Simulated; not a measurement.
# Al (Fm-3m): further runs

Runs on Al. Level: BLYP+D3(BJ). Tasks: single point, equation of state.

All numbers are computed with an electronic-structure code; they aren't measurements. Logs are shortened: lines on timing, memory, paths and dates and some standing lists are left out, and cuts for length are marked.

**1. Starting point**

Symmetry: Fm-3m, No. 225, cubic system. Conventional cell: a = 4.050 Å, b = 4.050 Å, c = 4.050 Å, α = 90.00°, β = 90.00°, γ = 90.00°. Al (site symmetry m-3m) is surrounded by 12 Al at 2.86 Å.

**2. Single point, BLYP+D3(BJ), 15.61 Å³/atom (volume scaled by 0.94)**

File input.yaml:

```yaml
crystal:
  lattice:
    - [0.0, 1.9834708509, 1.9834708509]
    - [1.9834708509, 0.0, 1.9834708509]
    - [1.9834708509, 1.9834708509, 0.0]
  atoms:
    - { symbol: Al, position: [0.0, 0.0, 0.0] }
hamiltonian:
  xc: blyp
  pseudopotentials: { kind: paw }
  dispersion: d3bj
kpoints:
  mp_grid: { grid: [11, 11, 11] }
scf:
  occupations: { method: fermi_dirac, width: 0.05 }
output:
  forces: true
  stress: true
  eigenvalues: true
```

Potentials or basis: built-in PAW.

Command:

```
dft run input.yaml --threads 2 --pin off --max-ram 5120MiB --backend cpu --events-out ev --progress --plain --runs-dir out
```

What it wrote:

```text
Warning: RAYON_NUM_THREADS=2 ignored (pool sized by the plan → 2); use --threads N
Engine: dft, aarch64-unknown-linux-gnu
Pseudopotentials: kind: paw
Pseudopotential: Al, paw, valence charge 3, recommended cutoff 420 eV (normal), Al.paw
Functional definition: BLYP
  parameter beta = 0.0042
  parameter a = 0.04918
  parameter b = 0.132
  parameter c = 0.2533
  parameter d = 0.349
  exchange = b88_x(beta = beta)
  correlation = lyp_c(a = a, b = b, c = c, d = d)
Crystal: 1 atoms, lattice volume = 15.607 Å³
Basis set: ecut = 420 eV, 307 PW (Γ), exchange–correlation on 40×40×40 points (8 copies of the dense FFT grid, shifted against one another)
Bands: 6, of which v1, the nominal top of the filled ones, is band 2 counted from 1 (1 counted from 0)
Symmetry: 48 space group operations
Space group: Fm-3m (ITA 225), of the structure as read, at distance tolerance 2.5e-5 Å
k-points: 56 of 1331
Non-local potential: Al, projectors of the file, l = 0: 2, l = 1: 2, l = 2: 1
PAW form: soft (Blöchl's): semilocal exchange-correlation on the pseudo side does not see the compensation charge
PAW frozen core: Al, regenerated for the run's functional, and the local potential with it (the file was generated under x = pbe(κ = 0.804, μ = 0.2195149727645171), c = pbe(β = 0.06672455060314922))
PAW one-centre angular grid: Al, 110 points (default); XC on 64 Gauss nodes
Initial density: superposition of atomic densities (neutral atoms: chi_scale 0, normalization atom), corrected by the library's trained network
Initial wavefunctions: pseudopotential atomic-orbital guess
Functional: x = b88, c = lyp
SCF iter   1: F=—  HF=-541.292764 eV  |F-HF|=—  |Δ(HF+E_count)|=         —  Δρ=4.64e-3  dr2=3.73e-3  ethr=1.77e-3  ⟨swp⟩=4.9  Hψ=2997  notcnv=0
preconditioner: auto → none  [insulator: Δε(μ)=0.191 eV  Ē_g=13.645 eV  σ=0.050 eV  W_gap=0.52  n_scr=0 (ndim 8)  ℏωp=16.3 eV  f_vac=0.000  D(μ)=0.56/eV (n_scr^D=0)  ε∞_Penn≈2.4]
SCF iter   2: F=—  HF=-541.292172 eV  |F-HF|=—  |Δ(HF+E_count)|=   5.92e-4  Δρ=2.24e-3  dr2=8.66e-4  ethr=1.24e-4  ⟨swp⟩=1.6  Hψ=822  notcnv=0  defer=15
SCF iter   3: F=—  HF=-541.292047 eV  |F-HF|=—  |Δ(HF+E_count)|=   1.25e-4  Δρ=6.71e-5  dr2=6.58e-7  ethr=2.89e-5  ⟨swp⟩=1.1  Hψ=318  notcnv=0  defer=16
SCF iter   4: F=—  HF=-541.292045 eV  |F-HF|=—  |Δ(HF+E_count)|=   2.47e-6  Δρ=6.22e-6  dr2=4.63e-9  ethr=2.19e-8  ⟨swp⟩=2.0  Hψ=395  notcnv=0  defer=16
iter 5 did not close the SCF: its close was put off for the readings that it lacked (scf_convergence_deferred on its scf_iter line)
SCF iter   5: F=-541.292045 eV  HF=-541.292045 eV  |F-HF|=3.71e-11  |Δ(HF+E_count)|=   5.88e-9  Δρ=3.90e-7  dr2=1.56e-11  ethr=1.54e-10  ⟨swp⟩=2.1  Hψ=395  notcnv=0  defer=16
SCF iter   6: F=-541.292045 eV  HF=-541.292045 eV  |F-HF|=1.14e-13  |Δ(HF+E_count)|=  4.95e-11  Δρ=2.69e-8  dr2=5.55e-14  ethr=1.00e-12  ⟨swp⟩=2.5  Hψ=1236  notcnv=0
SCF 1 converged in 6 iterations: F = -541.292045 eV  dr2 = 5.55e-14
SCF converged after 6 iterations
Free energy (F): -541.292045 eV
Harris-Foulkes:  -541.292045 eV  (|F-HF|=1.14e-13)
Internal energy: -541.287953 eV  (E = F + TS)
E sigma→0 (E₀):  -541.289999 eV
Entropy (-TS):   -0.004091 eV (-4.091 meV/atom)
Fermi energy:    9.018206 eV
--- Per-component energies (eV) ---
  E_band       = 13.309392
  E_kinetic    = 23.643838
  E_local      = 10.233303  (includes V_loc(G=0)·N_el)
  E_nonlocal   = 11.150468
  E_hartree    = 0.117725
  E_xc         = -38.763341
  E_vxc        = -27.837308  (∫ρ·V_xc dr)
  E_paw        = -471.968612  (= ΣΔE_a)
  E_vpaw       = -4.116356  (= ΣTr[D̂ρ^β])
  E_aug_tail   = -0.000003  (compensation charges beyond the density's cutoff)
  E_ewald      = -74.891887
  E_disp       = -0.821512  (pairwise vdW)
  E_core_change = 0.012067  (= ΣΔE_core)
  E_smearing   = -0.004091  (= −TS)
  E_closure    = 0.000000  (closes the sum)
  Σ components = -541.292045   (vs F -541.292045, Δ=0.00e0)
--- Forces (eV/Å), atoms counted from 1 ---
  atom   1  Al    -0.00000000    -0.00000000     0.00000000
  max |Σ_I F_I| component: 1.64e-32 eV/Å
--- Stress (GPa, compression-positive) ---
       -0.529834      -0.000000      -0.000000
       -0.000000      -0.529834      -0.000000
        0.000000       0.000000      -0.529834
  P = ⅓ Tr σ = -0.5298 GPa (-5.298 kbar)
--- Band table (eV; the first three rows and the last of 56) ---
  k-point 0: bands = ["-2.4906", "21.7474", "21.7474", "21.7474", "23.6798", "23.6798"]
  k-point 1: bands = ["-2.2580", "18.9086", "21.2033", "21.2033", "24.2825", "24.5658"]
  k-point 2: bands = ["-1.5626", "15.1924", "20.5133", "20.5133", "24.0485", "25.2740"]
  k-point 55: bands = ["7.5532", "7.7838", "9.3515", "11.2976", "23.2917", "26.3032"]
```

Run time: 0.33 s. Hardware: 2 threads of Arm Neoverse V2, shared host; peak memory 0.24 GiB.

Results:

| Item | Value |
| --- | --- |
| Free energy | -541.2920 eV |
| Pressure | -0.5 GPa |
| Band gap on the k mesh | none (metal or under the smearing width) |

Caveat: pairwise dispersion overbinds metals, which lowers pressure and volume; the PAW data sets come from PBE, with cores solved anew for the run's functional, which leaves a small shift of forces and pressure.

**3. Single point, BLYP+D3(BJ), 15.94 Å³/atom (volume scaled by 0.96)**

input.yaml, as its differences from that of step 2:

```diff
@@ -2,5 +2,5 @@
   lattice:
-    - [0.0, 1.9834708509, 1.9834708509]
-    - [1.9834708509, 0.0, 1.9834708509]
-    - [1.9834708509, 1.9834708509, 0.0]
+    - [0.0, 1.9974394157, 1.9974394157]
+    - [1.9974394157, 0.0, 1.9974394157]
+    - [1.9974394157, 1.9974394157, 0.0]
   atoms:
```

Potentials or basis: built-in PAW.

Command:

```
dft run input.yaml --threads 2 --pin off --max-ram 5120MiB --backend cpu --events-out ev --progress --plain --runs-dir out
```

Run time: 0.32 s. Hardware: 2 threads of Arm Neoverse V2, shared host; peak memory 0.24 GiB.

Results (log left out):

- Free energy: -541.2893 eV
- Pressure: -2.1 GPa
- Band gap on the k mesh: none (metal or under the smearing width)

Caveat: pairwise dispersion overbinds metals, which lowers pressure and volume; the PAW data sets come from PBE, with cores solved anew for the run's functional, which leaves a small shift of forces and pressure.

**4. Single point, BLYP+D3(BJ), 16.27 Å³/atom (volume scaled by 0.98)**

input.yaml, as its differences from that of step 3:

```diff
@@ -2,5 +2,5 @@
   lattice:
-    - [0.0, 1.9974394157, 1.9974394157]
-    - [1.9974394157, 0.0, 1.9974394157]
-    - [1.9974394157, 1.9974394157, 0.0]
+    - [0.0, 2.0112152952, 2.0112152952]
+    - [2.0112152952, 0.0, 2.0112152952]
+    - [2.0112152952, 2.0112152952, 0.0]
   atoms:
```

Command:

```
dft run input.yaml --threads 2 --pin off --max-ram 5120MiB --backend cpu --events-out ev --progress --plain --runs-dir out
```

Wall time 0.32 s (2 threads of Arm Neoverse V2, shared host); peak memory 0.24 GiB.

Results (log left out):

- Free energy: -541.2835 eV
- Pressure: -3.5 GPa
- Band gap on the k mesh: none (metal or under the smearing width)

Caveat: pairwise dispersion overbinds metals, which lowers pressure and volume; the PAW data sets come from PBE, with cores solved anew for the run's functional, which leaves a small shift of forces and pressure.

**5. Single point, BLYP+D3(BJ), 16.60 Å³/atom**

input.yaml, as its differences from that of step 4:

```diff
@@ -2,5 +2,5 @@
   lattice:
-    - [0.0, 2.0112152952, 2.0112152952]
-    - [2.0112152952, 0.0, 2.0112152952]
-    - [2.0112152952, 2.0112152952, 0.0]
+    - [0.0, 2.024805, 2.024805]
+    - [2.024805, 0.0, 2.024805]
+    - [2.024805, 2.024805, 0.0]
   atoms:
```

Command:

```
dft run input.yaml --threads 2 --pin off --max-ram 5120MiB --backend cpu --events-out ev --progress --plain --runs-dir out
```

It took 0.82 s on 2 threads of Arm Neoverse V2, shared host; peak memory 0.24 GiB.

Results (log left out):

- Free energy: -541.2750 eV
- Pressure: -4.7 GPa
- Band gap on the k mesh: none (metal or under the smearing width)

Caveat: pairwise dispersion overbinds metals, which lowers pressure and volume; the PAW data sets come from PBE, with cores solved anew for the run's functional, which leaves a small shift of forces and pressure.

**6. Single point, BLYP+D3(BJ), 16.93 Å³/atom (volume scaled by 1.02)**

input.yaml, as its differences from that of step 5:

```diff
@@ -2,5 +2,5 @@
   lattice:
-    - [0.0, 2.024805, 2.024805]
-    - [2.024805, 0.0, 2.024805]
-    - [2.024805, 2.024805, 0.0]
+    - [0.0, 2.0382146954, 2.0382146954]
+    - [2.0382146954, 0.0, 2.0382146954]
+    - [2.0382146954, 2.0382146954, 0.0]
   atoms:
```

Potentials or basis: built-in PAW.

Command:

```
dft run input.yaml --threads 2 --pin off --max-ram 5120MiB --backend cpu --events-out ev --progress --plain --runs-dir out
```

It took 0.8 s on 2 threads of Arm Neoverse V2, shared host; peak memory 0.24 GiB.

It converged, with:

```
Free energy            : -541.2641 eV
Pressure               : -5.8 GPa
Band gap on the k mesh : none (metal or under the smearing width)
```

Caveat: pairwise dispersion overbinds metals, which lowers pressure and volume; the PAW data sets come from PBE, with cores solved anew for the run's functional, which leaves a small shift of forces and pressure.

**7. Single point, BLYP+D3(BJ), 17.27 Å³/atom (volume scaled by 1.04)**

input.yaml, as its differences from that of step 6:

```diff
@@ -2,5 +2,5 @@
   lattice:
-    - [0.0, 2.0382146954, 2.0382146954]
-    - [2.0382146954, 0.0, 2.0382146954]
-    - [2.0382146954, 2.0382146954, 0.0]
+    - [0.0, 2.0514502267, 2.0514502267]
+    - [2.0514502267, 0.0, 2.0514502267]
+    - [2.0514502267, 2.0514502267, 0.0]
   atoms:
```

Command:

```
dft run input.yaml --threads 2 --pin off --max-ram 5120MiB --backend cpu --events-out ev --progress --plain --runs-dir out
```

Run time: 0.32 s. Hardware: 2 threads of Arm Neoverse V2, shared host; peak memory 0.24 GiB.

It converged, with:

| Property | Result |
| --- | --- |
| Free energy | -541.2511 eV |
| Pressure | -6.7 GPa |
| Band gap on the k mesh | none (metal or under the smearing width) |

Caveat: pairwise dispersion overbinds metals, which lowers pressure and volume; the PAW data sets come from PBE, with cores solved anew for the run's functional, which leaves a small shift of forces and pressure.

**8. Single point, BLYP+D3(BJ), 17.60 Å³/atom (volume scaled by 1.06)**

input.yaml, as its differences from that of step 7:

```diff
@@ -2,5 +2,5 @@
   lattice:
-    - [0.0, 2.0514502267, 2.0514502267]
-    - [2.0514502267, 0.0, 2.0514502267]
-    - [2.0514502267, 2.0514502267, 0.0]
+    - [0.0, 2.0645171409, 2.0645171409]
+    - [2.0645171409, 0.0, 2.0645171409]
+    - [2.0645171409, 2.0645171409, 0.0]
   atoms:
```

Command:

```
dft run input.yaml --threads 2 --pin off --max-ram 5120MiB --backend cpu --events-out ev --progress --plain --runs-dir out
```

Wall time 0.33 s (2 threads of Arm Neoverse V2, shared host); peak memory 0.24 GiB.

Results (log left out):

```
Free energy            : -541.2364 eV
Pressure               : -7.5 GPa
Band gap on the k mesh : none (metal or under the smearing width)
```

Caveat: pairwise dispersion overbinds metals, which lowers pressure and volume; the PAW data sets come from PBE, with cores solved anew for the run's functional, which leaves a small shift of forces and pressure.

**9. Equation of state, BLYP+D3(BJ)**

Potentials or basis: built-in PAW.

This step only gathers the single runs of the series.

Results:

```yaml
Equilibrium_volume: "15.51 Å³/atom (rough: see the caveat)"
Bulk_modulus: 82 GPa (rough)
```

Energy against volume, from the lowest point:
| volume (Å³/atom) | energy (meV/atom) |
| --- | --- |
| 15.607 | 0.00 |
| 15.939 | 2.76 |
| 16.271 | 8.56 |
| 16.603 | 17.07 |
| 16.935 | 27.96 |
| 17.267 | 40.91 |
| 17.599 | 55.65 |

Caveat: the potentials were made for another functional, which shifts forces and pressure; the minimum lies near or beyond the end of the volumes run.
